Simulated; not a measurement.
Write the native input for the program that does the following.

- Task: band structure
- Functional: PBEsol
- Potentials or basis: JTH PAW
- Cutoff: 840 eV (not typed: the program's choice for these potentials)
- k mesh: 8 × 8 × 8
- Occupations: fermi-dirac, width 0.05 eV
- Spin: no spin polarisation
- Path: [["G", "X", "W", "K", "G", "L", "U", "W", "L", "K"], ["U", "X"]]
- Points for each segment of the path: 14

Crystal: PIr2.

```
CELL_PARAMETERS angstrom
0.00000 2.76750 2.76750
2.76750 0.00000 2.76750
2.76750 2.76750 0.00000
ATOMIC_POSITIONS crystal
Ir 0.75000 0.75000 0.75000
Ir 0.25000 0.25000 0.25000
P 0.00000 0.00000 0.00000
```

One way to write it, as run:

input.yaml

```yaml
crystal:
  lattice:
    - [0.0, 2.7675, 2.7675]
    - [2.7675, 0.0, 2.7675]
    - [2.7675, 2.7675, 0.0]
  atoms:
    - { symbol: Ir, position: [0.75, 0.75, 0.75] }
    - { symbol: Ir, position: [0.25, 0.25, 0.25] }
    - { symbol: P, position: [0.0, 0.0, 0.0] }
hamiltonian:
  xc: pbesol
  pseudopotentials: { kind: paw, source: jth, xc_functional: pbe }
kpoints:
  mp_grid: { grid: [8, 8, 8] }
  band_path:
    path:
      - [[0.0, 0.0, 0.0], [0.5, 0.0, 0.5], [0.5, 0.25, 0.75], [0.375, 0.375, 0.75], [0.0, 0.0, 0.0], [0.5, 0.5, 0.5], [0.625, 0.25, 0.625], [0.5, 0.25, 0.75], [0.5, 0.5, 0.5], [0.375, 0.375, 0.75]]
      - [[0.625, 0.25, 0.625], [0.5, 0.0, 0.5]]
    npoints: 14
scf:
  occupations: { method: fermi_dirac, width: 0.05 }
  n_extra_bands: 7
output:
  forces: true
  stress: true
  eigenvalues: true
  fatbands: false
```

Potentials or basis: JTH PAW.

Run with:

```bash
$ dft run input.yaml --threads 2 --pin off --max-ram 5632MiB --backend cpu --events-out ev --progress --plain --runs-dir out
```

Results of the run:

The pressure is 0.3 GPa. The band gap on the k mesh is none (metal or under the smearing width).

Caveat: spin-orbit coupling is left out, which moves the levels of the heavy elements.

Run time: 8.8 s on 2 threads of Arm Neoverse V1, on a shared host, peak memory 0.44 GiB.
